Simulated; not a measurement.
GaAs: elastic constants with PBEsol

The system is GaAs.

```xyz
2
Lattice="-2.4781 2.6317 1.4848 2.4781 -2.6317 1.4848 2.4781 2.6317 -1.4848" Properties=species:S:1:pos:R:3 pbc="T T T"
As    0.0000    0.0000    2.8284
Ga    0.0000    2.6317    0.3031
```

Measurements of this composition are mostly on another form, of space group No. 216.

* Program: an electronic-structure code
* Task: elastic constants
* Functional: PBEsol
* Potentials or basis: built-in PAW
* Cutoff: 420 eV (not typed: the program's choice for these potentials)
* k mesh: 7 × 7 × 7
* Occupations: fermi-dirac, width 0.05 eV
* Spin: no spin polarisation
* Atoms under strain: relaxed

```yaml
Pressure: -3.7 GPa
Band_gap_on_the_k_mesh: none (metal or under the smearing width)
Voigt_bulk_modulus: 61 GPa
```

Stress tensor (GPa, compression positive):
```
-1.01  0.00  0.00
 0.00 -2.38  0.00
 0.00  0.00 -7.61
```

Levels at points of the mesh, in eV from the Fermi level:
| k point | band 11 | band 12 | band 13 | band 14 | band 15 | band 16 | band 17 | band 18 |
| --- | --- | --- | --- | --- | --- | --- | --- | --- |
| (0.00, 0.00, 0.00) | -13.44 | -3.04 | -2.31 | -1.92 | 3.93 | 4.23 | 7.58 | 8.62 |

Elastic tensor in Voigt notation (GPa, in the Cartesian axes of the cell as first typed):
```
108  42  55   0   0   0
 41 154  24   0   0   0
 48  19  57   0   0   0
  0   0   0  47   0   0
  0   0   0   0  30   0
  0   0   0   0   0  72
```

It took 110 s on 2 threads of AMD EPYC 7R43 64-Core Processor (Zen 3) (shared host), peak memory 0.45 GiB.

Caveat: the cell is more than 3 GPa from zero pressure, which shifts response properties; elastic constants of metals need much finer meshes, so these are rough; the PAW data sets come from PBE, with cores solved anew for the run's functional, which leaves a small shift of forces and pressure.
